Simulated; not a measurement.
**What a change of settings does to a run on Fe$_{3}$Si**

The geometry is COD entry 9015110, unchecked; take it as a test cell. It is an old determination, and later ones may differ.

First run: DFT, PBE, PAW with the program's default frozen-core files, scalar-relativistic.

Command: `dft run input.yaml --threads 1 --pin off --max-ram 6144MiB --backend cpu --events-out ev --progress --plain --runs-dir out` The run took 63 s on 1 thread of AMD EPYC 7R13 Processor (Zen 3), on a shared host, peak memory 0.55 GiB.

```yaml
crystal:
  lattice:
    - [0.0, 2.8275, 2.8275]
    - [2.8275, 0.0, 2.8275]
    - [2.8275, 2.8275, 0.0]
  atoms:
    - { symbol: Fe, position: [0.5, 0.5, 0.5], spin: 3.0 }
    - { symbol: Fe, position: [0.25, 0.25, 0.25], spin: 3.0 }
    - { symbol: Fe, position: [0.75, 0.75, 0.75], spin: 3.0 }
    - { symbol: Si, position: [0.0, 0.0, 0.0] }
magnetization:
  spin_polarized: true
kpoints:
  mp_grid: { grid: [10, 10, 10] }
  band_path:
    path:
      - [0.0, 0.0, 0.0]
      - [0.5, 0.0, 0.5]
      - [0.625, 0.25, 0.625]
      - [0.375, 0.375, 0.75]
      - [0.0, 0.0, 0.0]
      - [0.5, 0.5, 0.5]
      - [0.5, 0.25, 0.75]
      - [0.5, 0.0, 0.5]
    npoints: 14
scf:
  occupations: { method: fermi_dirac, width: 0.03 }
hamiltonian:
  xc: pbe
  pseudopotentials: { kind: paw }
output:
  forces: true
  stress: true
  eigenvalues: true
  efg: { contact_densities: true }
  populations: true
  bader: true
  dos: { projected: true, de: 0.2, e_range: [-14, 8] }
  write_density: true
  write_potential: true
  elf: true
  volumetric_format: npy
```

Result: converged; pressure -5.70 GPa; moment 5.15 μB; 14 SCF iterations.

A second run of a changed input logged this at its end:

```
Error: inconsistent input (scf.n_extra_bands): n_bands = 26 cannot host the net starting moment |Σ_I m_I| = 9.0000 μB: with N_el = 52 the majority spin channel must hold (N_el + |M|)/2 = 30.5000 electrons at no more than one per band — at least 31 bands (26 bands cap the reachable moment at 2·n_bands − N_el = 0.0000 μB); raise scf.n_extra_bands until at least 31 bands are solved (omitted, it auto-derives to 39)
```

Q: What was wrong with the input?

A: Too few bands, by this change (others could give a like log):
```diff
@@ -25,5 +25,7 @@
     npoints: 14
 scf:
-  occupations: { method: fermi_dirac, width: 0.03 }
+  occupations: { method: fermi_dirac, width: 0.3 }
+  n_extra_bands: 0
+  max_iter: 75
 hamiltonian:
   xc: pbe
@@ -35,9 +37,3 @@
   efg: { contact_densities: true }
   populations: true
-  bader: true
-  dos: { projected: true, de: 0.2, e_range: [-14, 8] }
-  write_density: true
-  write_potential: true
-  elf: true
-  volumetric_format: npy
```
